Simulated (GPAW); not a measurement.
Cl:

```
Cl
1.0
     3.14500   -2.25000    0.00000
     3.14500    2.25000    0.00000
     0.00000    0.00000    8.21000
Cl
4
Direct
  0.37000 0.63000 0.40000
  0.13000 0.87000 0.90000
  0.63000 0.37000 0.60000
  0.87000 0.13000 0.10000
```

| Item | Value |
| --- | --- |
| Program | GPAW 26.7.0 |
| Task | relaxation of cell and atoms |
| Functional | RPBE |
| Dispersion | D4 |
| Potentials or basis | the program's PAW data sets (release 1.2.1) made for this functional |
| Cutoff | 600 eV |
| Basis | pw |
| k mesh | 5 × 5 × 3 |
| Occupations | fermi-dirac, width 0.05 eV |
| Spin | no spin polarisation |

At the start: pressure -0.0 GPa; volume 29.05 Å³/atom.

Where does the relaxation end?

Over 22 steps the energy falls by 7.5 meV/atom and the volume is 27.44 Å³/atom (-5.5 %); space group Cmce (No. 64, to 0.05 Å).

Step by step:
```csv
step,energy change (eV),largest force (eV/Å),pressure (GPa),volume (Å³)
1,0.0000,0.1991,-0.04,116.19
2,-0.0020,0.1237,-0.20,116.18
3,-0.0039,0.0772,-0.45,116.06
4,-0.0052,0.1088,-0.56,115.86
5,-0.0098,0.2126,-0.77,114.85
6,-0.0147,0.2643,-0.81,113.30
7,-0.0189,0.2065,-0.57,111.83
8,-0.0215,0.0652,-0.21,111.22
9,-0.0220,0.0320,-0.07,111.26
10,-0.0221,0.0360,-0.05,111.24
11,-0.0233,0.0993,0.11,110.71
12,-0.0245,0.1352,0.22,109.85
13,-0.0255,0.1158,0.25,108.57
14,-0.0259,0.0507,0.17,107.89
15,-0.0261,0.0079,0.07,107.80
16,-0.0261,0.0107,0.06,107.82
17,-0.0263,0.0327,0.01,107.92
18,-0.0268,0.0498,-0.04,108.10
19,-0.0278,0.0807,-0.14,108.66
20,-0.0288,0.0770,-0.16,109.20
21,-0.0298,0.0368,-0.10,109.71
22,-0.0299,0.0075,-0.04,109.77
```

Final structure:
```cif
data_structure
_symmetry_space_group_name_H-M 'P 1'
_symmetry_Int_Tables_number 1
_cell_length_a 3.8727
_cell_length_b 3.8727
_cell_length_c 8.0603
_cell_angle_alpha 90.000
_cell_angle_beta 90.000
_cell_angle_gamma 65.235
_cell_volume 109.77
loop_
_atom_site_label
_atom_site_type_symbol
_atom_site_fract_x
_atom_site_fract_y
_atom_site_fract_z
_atom_site_occupancy
Cl1 Cl 0.37259 0.62741 0.39221 1
Cl2 Cl 0.12753 0.87247 0.89222 1
Cl3 Cl 0.62741 0.37259 0.60779 1
Cl4 Cl 0.87247 0.12753 0.10778 1
```

Caveat: the real-space grid changes only in steps as the cell moves.

Time and hardware: the RPBE+D4 cell relaxation behind this (4 atoms in its input) took 12 min on one thread of Arm Neoverse V1. The host was shared, so the time is rough.
